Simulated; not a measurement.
Input and command of a calculation (plane waves; scalar-relativistic PAW potentials unless the input names others):

```yaml
crystal:
  lattice:
    - [-3.8390485956, 0.0, 0.0]
    - [-1.9195242978, -3.3247136102, 0.0]
    - [-0.9597621489, -1.6623568051, 12.023262221]
  atoms:
    - { symbol: Sn, position: [0.0, -0.375, 0.75] }
    - { symbol: Sn, position: [0.0, -0.125, 0.25] }
    - { symbol: Se, position: [0.3333333333, -0.1079549157, 0.882576498] }
    - { symbol: Se, position: [0.3333333333, 0.1420450843, 0.382576498] }
    - { symbol: Se, position: [0.6666666667, 0.6079549157, 0.117423502] }
    - { symbol: Se, position: [0.6666666667, 0.3579549157, 0.617423502] }
basis:
  ecutwfc: 420
kpoints:
  mp_grid: { grid: [10, 10, 3] }
hamiltonian:
  xc: pbe
  dispersion: d3bj
scf:
  max_iter: 80
output:
  forces: true
  eigenvalues: true
  stress: true
```

```bash
dft run input.yaml --threads 2 --pin off --max-ram 5120MiB --backend cpu --events-out ev --progress --plain --runs-dir out
```

Task: What will the program do with this input?

Result: The program refuses it, because of no occupation method (scf.occupations: {"method": "gaussian", "width": 0.03} → not typed). With the sound run's settings it is accepted.

Abridged log:
```
Error: YAML parse error: `scf.occupations.method` is required: fixed only where the cell keeps a band gap throughout the run, explicit beside scf.occupations.values (under evaluate: without them), else a smearing such as fermi_dirac (scf.occupations.width is optional; its entry in the input reference gives the default)
```